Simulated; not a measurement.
Which functional gives which lattice for YSi$_{2}$?

Starting cell:

```
Si Y
1.0
     2.82401   -2.82941   -0.00571
     2.82401    2.82941   -0.00571
    -2.73461    0.00000    7.21472
Si Y
4 2
Direct
  0.04099 0.79158 0.58544
  0.95901 0.20842 0.41456
  0.20842 0.95901 0.91456
  0.79158 0.04099 0.08544
  0.62211 0.37789 0.75000
  0.37789 0.62211 0.25000
```

Plane waves and PAW, scalar-relativistic (no spin–orbit coupling), 6×6×4 k-mesh. No spin polarisation. In the setting of the table the starting cell (space group C2/c) has 3.998 × 3.998 × 7.716 Å, angles 104.6 / 104.6 / 90.1°. Each functional was followed to zero pressure with shape and atoms relaxed, then fitted over four more volumes within ±4 % of it.

(1) What cell, stiffness and gap does each give?

## Answers

(1) 
```
     functional  V0 (Å³/atom)                                                   cell  B0 (GPa)  B′ from the pressures               gap on the mesh  cutoff (eV)
PBEsol + D3(BJ)         18.02  3.911 × 3.911 × 7.566 Å, angles 104.6 / 104.6 / 90.1°       105                    3.9  zero (metallic on this mesh)          420
      RPBE + D4         18.51  3.946 × 3.946 × 7.634 Å, angles 104.6 / 104.6 / 90.1°        97                    4.5  zero (metallic on this mesh)          420
  BLYP + D3(BJ)         18.46  3.944 × 3.944 × 7.616 Å, angles 104.5 / 104.5 / 90.1°        94                    4.8  zero (metallic on this mesh)          420
```

The volumes span 2.7 %, from PBEsol + D3(BJ) to RPBE + D4. The stiffness doesn't follow the volume steadily: stiffest PBEsol + D3(BJ) (105 GPa at 18.02 Å³/atom), softest BLYP + D3(BJ) (94 GPa at 18.46 Å³/atom), yet RPBE + D4 is stiffer than BLYP + D3(BJ) in a larger cell (97 against 94 GPa). Pairwise dispersion terms leave out the screening by a metal's electrons, and so tend to pull metals in too far.

Caveats: the structure was taken from the Materials Project database, whose cells are computed, and wasn't matched to a measured crystal.

Points behind the fit for BLYP + D3(BJ):

| V (Å³/atom) | E − Emin (meV/atom) | P (GPa) |
| --- | --- | --- |
| 17.721 | 9.47 | 4.25 |
| 18.090 | 2.30 | 2.02 |
| 18.460 | 0.00 | 0.03 |
| 18.829 | 2.05 | -1.75 |
| 19.198 | 7.98 | -3.31 |

Time and hardware: 18 of the runs behind this (inputs of 6 atoms) took 4.3 to 9 s of wall time each (median 6 s), on 4 threads of Arm Neoverse V2. Launch command: `dft run input.yaml --threads 4 --pin off --max-ram 8192MiB --backend cpu --events-out ev --progress --plain --runs-dir out`. The hosts were shared, and the program was a development build.
